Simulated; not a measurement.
Runs of the program on MgPd. It takes space group Pm-3m (No. 221, cubic). The conventional cell has a = 3.160 Å, b = 3.160 Å, c = 3.160 Å, α = 90.00°, β = 90.00°, γ = 90.00°. Pd (site symmetry m-3m) is surrounded by 8 Mg at 2.74 Å. Mg (site symmetry m-3m) has 8 Pd at 2.74 Å as nearest neighbours.

| task | level | spin | U | cell | k mesh | cutoff (eV) | smearing | hubbard projectors | double counting | gap on the mesh (eV) | pressure (GPa) |
| --- | --- | --- | --- | --- | --- | --- | --- | --- | --- | --- | --- |
| density of states | r2SCAN | non-collinear, random start | - | as given | 6 × 6 × 6 | 500 | methfessel-paxton 0.1 eV | - | - | none | 0.1 |
| single point | LDA | off | - | as given | 8 × 8 × 8 | 420 | gaussian 0.1 eV | - | - | none | -5.4 |
| single point | PBE | off | - | as given | 8 × 8 × 8 | 420 | gaussian 0.02 eV | - | - | none | (a) |
| electric field gradients | PBE+U | off | Pd d U = 3.5 eV | as given | 8 × 8 × 8 | 420 | tetrahedron | ortho-atomic (the default) | fll (the default) | none | (b) |
| single point | revPBE+U | off | Pd d U = 3.0 eV | volume scaled by 0.88 | 8 × 8 × 8 | 420 | fermi-dirac 0.02 eV | ortho-atomic (the default) | fll (the default) | none | 23.4 |

Alike in all rows: potentials or basis built-in PAW.

Question: Fill in the values left out.

Answer: (a) 2.7; (b) 1.9.

Caveats: the PAW data sets come from PBE, with cores solved anew for the run's functional, which leaves a small shift of forces and pressure (some runs); U without spin polarisation on a metal has little footing (some runs); the U is typed as a test and isn't derived for this compound (some runs); the magnetic or orbital state may not be the lowest (some runs); the starting moments weren't kept (some runs); with tetrahedron occupations forces and stress needn't match the slope of the energy (some runs).

A k mesh can miss the band edges, and the runs leave out spin-orbit coupling on Pd.

A gap of «none» marks a metal or a gap under the smearing width.

Time and hardware: 5 timed runs behind this (inputs of 2 atoms) took 0.76 to 15 s of wall time each (median 1.4 s), on 2 threads of Arm Neoverse V1. Of these: PBE single point, 0.76 s; LDA single point, 0.81 s; revPBE+U single point, 1.4 s. Launch command: `dft run input.yaml --threads 2 --pin off --max-ram 5632MiB --backend cpu --events-out ev --progress --plain --runs-dir out`. The times give a sense of scale, and aren't a controlled comparison. The hosts were shared, so the times are rough. The program was a development build.
